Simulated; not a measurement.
Before relaxation, film shifted by (0.5, 0.5) in the plane:

```yaml
crystal:
  lattice:
    - [3.83359, 0.00000, 0.00000]
    - [-1.91680, 3.31999, 0.00000]
    - [0.00000, 0.00000, 31.34504]
  atoms:
    - { symbol: Si, position: [0.33333, 0.66667, 0.23927] }
    - { symbol: Si, position: [0.00000, 0.00000, 0.26424] }
    - { symbol: Si, position: [0.00000, 0.00000, 0.33913] }
    - { symbol: Si, position: [0.66667, 0.33333, 0.36410] }
    - { symbol: Si, position: [0.66667, 0.33333, 0.43899] }
    - { symbol: Si, position: [0.33333, 0.66667, 0.46396] }
    - { symbol: As, position: [0.83333, 0.16667, 0.50798] }
    - { symbol: As, position: [0.16668, 0.83332, 0.54842] }
    - { symbol: As, position: [0.50038, 0.49962, 0.61414] }
    - { symbol: As, position: [0.83372, 0.16628, 0.65457] }
    - { symbol: As, position: [0.16742, 0.83258, 0.72029] }
    - { symbol: As, position: [0.50077, 0.49923, 0.76073] }
```

Method: DFT PBE+D3(BJ), scalar-relativistic, plane waves, PAW. Plane waves to 420 eV, a k mesh through Γ of 9×9×1 on the computed 12-atom cell and Gaussian smearing (0.10 eV); no spin polarisation. A dipole correction removes the field between periodic images along c.

All atoms are free. The cell is fixed. Force threshold 0.03 eV/Å.

Q: Where does it end?

A: The energy falls by 1.555 eV in 9 steps, to:

```
CELL_PARAMETERS angstrom
3.83359 0.00000 0.00000
-1.91680 3.31999 0.00000
0.00000 0.00000 31.34504
ATOMIC_POSITIONS crystal
Si 0.34979 0.65021 0.22744
Si 0.01661 0.98339 0.24802
Si 0.01916 0.98084 0.32423
Si 0.68582 0.31418 0.34853
Si 0.69914 0.30086 0.42373
Si 0.36691 0.63309 0.44996
As 0.81372 0.18628 0.52111
As 0.13962 0.86038 0.56348
As 0.47989 0.52011 0.62801
As 0.80975 0.19025 0.66903
As 0.14496 0.85504 0.73546
As 0.47694 0.52306 0.77683
```

Cost: 1 run of about 16 core-minutes, on Intel Xeon Platinum 8259CL (Skylake/Cascade Lake) (shared hosts).